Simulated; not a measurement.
## CsHgBr3 (Pm-3m), tetragonal deformation path

All numbers below come from an electronic-structure code, DFT PBEsol, scalar-relativistic, plane waves, PAW. Cutoff 420 eV, Γ-centred 10×10×10 k-points, Gaussian smearing of 0.15 eV. Spin–orbit coupling is left out, which can shift energies with elements as heavy as these. No spin polarisation. Energies are free energies at this smearing, counted from the undisturbed cell; pressure is positive in compression.

Zero of the scan (as given, not relaxed at this level; it stands at -2.6 GPa, and it needn't be the usual structure):

```
Cs Hg Br
1.0
     5.77000    0.00000    0.00000
     0.00000    5.77000    0.00000
     0.00000    0.00000    5.77000
Cs Hg Br
1 1 3
Direct
  0.00000 0.00000 0.00000
  0.50000 0.50000 0.50000
  0.00000 0.50000 0.50000
  0.50000 0.00000 0.50000
  0.50000 0.50000 0.00000
```

At fixed volume and fractional coordinates, lengths along (0.000, 0.000, 1.000) are scaled against those across it; ρ is that ratio over its starting value. The cell is metallic on the mesh throughout.

ρ, ΔE (meV/atom) and a bar:
```
    0.650      579.6 ##############################
    0.707      298.5 ###############
    0.780      116.3 ######
    0.850       39.0 ##
    0.920        8.3
    0.960        1.8
    1.000        0.0
    1.050        2.1
    1.100        7.7
    1.200       28.1 #
    1.300       60.9 ###
    1.414      114.6 ######
    1.500      168.9 #########
```

Symmetry holds off the tilts and polar distortions that many cubic perovskites undergo.

Timing: 12 of the runs behind this (PBEsol single point; inputs of 5 atoms) needed 40 to 67 s of wall time each (median 50 s), on one thread of Arm Neoverse V1. Launch command: `dft run input.yaml --threads 1 --pin off --max-ram 2560MiB --backend cpu --events-out ev --progress --plain --runs-dir out`. The hosts were shared, so the times are rough. The program was a development build.
